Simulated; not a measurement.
# SbAs: convergence with smearing width

SbAs:

```
CELL_PARAMETERS angstrom
2.01275 1.16206 3.61233
-2.01275 1.16206 3.61233
0.00000 -2.32412 3.61233
ATOMIC_POSITIONS crystal
Sb 0.50000 0.50000 0.50000
As 0.00000 0.00000 0.00000
```

Measurements of this composition are mostly on another form, of space group No. 160.

```yaml
Program: an electronic-structure code
Task: convergence study
Functional: PBE
Potentials_or_basis: all-electron LAPW, scalar-relativistic
Cutoff: 205 eV (chosen from the basis error)
Basis_error_allowed: 0.001 eV/atom
k_mesh: 8 × 8 × 8
Occupations: fermi-dirac, width 0.3 eV
Spin: no spin polarisation
```

These are the settings of the first run; the series varies smearing width, with any setting tied to it.

Hardware: 1 thread of Intel(R) Xeon(R) Processor @ 2.70GHz, on a shared host.

Task: The values tried are 0.3 eV, 0.2 eV, 0.15 eV, 0.1 eV, 0.05 eV, 0.025 eV, 0.01 eV, loosest first. From which on does the pressure stay within 0.1 GPa of the tightest run that finished?

Result: From 0.05 eV on.

```csv
smearing width,"energy less the tightest run, at zero smearing (meV/atom)",pressure (GPa),SCF cycles,CPU time (s),peak memory (GiB)
0.3 eV,2.72,-0.65,7,17,0.4
0.2 eV,1.35,-0.95,7,18,0.4
0.15 eV,0.82,-1.05,7,22,0.4
0.1 eV,0.47,-1.14,7,16,0.4
0.05 eV,0.23,-1.22,10,30,0.39
0.025 eV,0.01,-1.25,7,13,0.39
0.01 eV,0.00,-1.26,7,23,0.39
```

Against the tightest run, the energy stays within 1 meV/atom from 0.15 eV on. Narrower smearing needs a denser k mesh, so at a fixed mesh the narrowest width isn't the most accurate. The tightest run that finished is the yardstick and may itself not be fully converged.

Spin-orbit coupling is left out, which matters for the levels of Sb.
